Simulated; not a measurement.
The system is IrO2.

```xyz
12
Lattice="4.9034 0.0000 0.0000 0.0000 4.9034 0.0000 0.0000 0.0000 4.9034" Properties=species:S:1:pos:R:3 pbc="T T T"
Ir    0.0000    0.0000    0.0000
Ir    0.0000    2.4517    2.4517
Ir    2.4517    0.0000    2.4517
Ir    2.4517    2.4517    0.0000
O     1.7155    1.7155    1.7155
O     3.1879    4.1672    0.7362
O     0.7362    3.1879    4.1672
O     4.1672    0.7362    3.1879
O     3.1879    3.1879    3.1879
O     1.7155    0.7362    4.1672
O     4.1672    1.7155    0.7362
O     0.7362    4.1672    1.7155
```

Measurements of this composition are mostly on another form, of space group No. 136.

Base run:

```yaml
Program: an electronic-structure code
Functional: revPBE
Potentials_or_basis: built-in PAW
Cutoff: "420 eV (not typed: the program's choice for these potentials)"
k_mesh: 6 × 6 × 6
Occupations: fermi-dirac, width 0.05 eV
Spin: no spin polarisation
```

Its results: band gap on the k mesh none (metal or under the smearing width); pressure 7.0 GPa; largest force 0.026 eV/Å.

Task: After a change of settings the same cell gave: band gap on the k mesh none (metal or under the smearing width); pressure -15.3 GPa; largest force 0.119 eV/Å. Which change was it?
A. functional from revPBE to LDA
B. functional from revPBE to PBEsol; k mesh from 6 × 6 × 6 to 5 × 5 × 5
C. functional from revPBE to RPBE

Result: A.

LDA binds more tightly than revPBE, so the same cell stands under less pressure.

Caveats: spin-orbit coupling is left out, which moves the levels of the heavy elements; the PAW data sets come from PBE, with cores solved anew for the run's functional, which leaves a small shift of forces and pressure; so large a pressure means that the cell lies far from this level's equilibrium, or that cutoff or potentials fall short (some runs).

Runs at the PBE level aren't shown here.

Wall-clock times with 12 atoms in the input: PBEsol single point, 1.9 s; RPBE band structure, 4.8 s; LDA band structure, 7.8 s; revPBE band structure, 9.8 s. They ran on 4 threads of various AMD EPYC, Arm Neoverse and Intel Xeon processors. Launch command: `dft run input.yaml --threads 4 --pin off --max-ram 11264MiB --backend cpu --events-out ev --progress --plain --runs-dir out`. The times give a sense of scale, and aren't a controlled comparison. The hosts were shared, and the program was a development build.
